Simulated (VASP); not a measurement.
CaGaSiH:

```
Ga Ca Si H
1.0
     4.09110    0.00000    0.00000
    -2.04555    3.54300    0.00000
     0.00000    0.00000    4.76280
Ga Ca Si H
1 1 1 1
Direct
  0.00000 0.00000 0.55680
  0.33333 0.66667 0.00000
  0.66667 0.33333 0.43370
  0.00000 0.00000 0.92500
```

- Program: VASP 6.6.1
- Task: single point
- Functional: PBE
- Potentials or basis: VASP PAW PBE potentials, release 64 (Ga_d, Ca_sv, Si, H)
- Cutoff: 520 eV
- k mesh: 8 × 8 × 6
- Occupations: fermi-dirac, width 0.05 eV
- Spin: no spin polarisation

On this cell: pressure 0.2 GPa; largest force 0.033 eV/Å; band gap on the k mesh 0.26 eV, indirect (least direct gap 1.32 eV).

The same run follows on a disturbed copy (atoms moved at random, drawn with an rms of 0.05 Å):

```
Ga Ca Si H
1.0
     4.09110    0.00000    0.00000
    -2.04555    3.54300    0.00000
     0.00000    0.00000    4.76280
Ga Ca Si H
1 1 1 1
Direct
  0.00714 0.00412 0.55962
  0.34260 0.67397 0.99600
  0.65868 0.33559 0.43000
  0.00047 0.00640 0.91890
```

Task: What does the disturbed cell give?

Result: The energy moves by +5.7 meV/atom; pressure 0.4 GPa; largest force 0.568 eV/Å; band gap on the k mesh 0.31 eV, indirect (least direct gap 1.30 eV).

Forces on the atoms (eV/Å):
```
Ga  -0.481 -0.069 -0.294
Ca  -0.070 -0.026  0.054
Si   0.535  0.105  0.023
H    0.016 -0.010  0.217
```

Stress tensor (GPa, compression positive):
```
 0.42  0.71 -0.49
 0.71  0.05 -0.14
-0.49 -0.14  0.72
```

A k mesh can miss the band edges.

Time and hardware: of two timed runs behind this (PBE single point; inputs of 4 atoms), the shorter needed 45 s of wall time and the longer 2.5 min, on one MPI rank of Intel Xeon 6975P-C (Granite Rapids). Launch command: `mpirun -np 1 vasp_std > vasp.out`. The hosts were shared with other jobs.
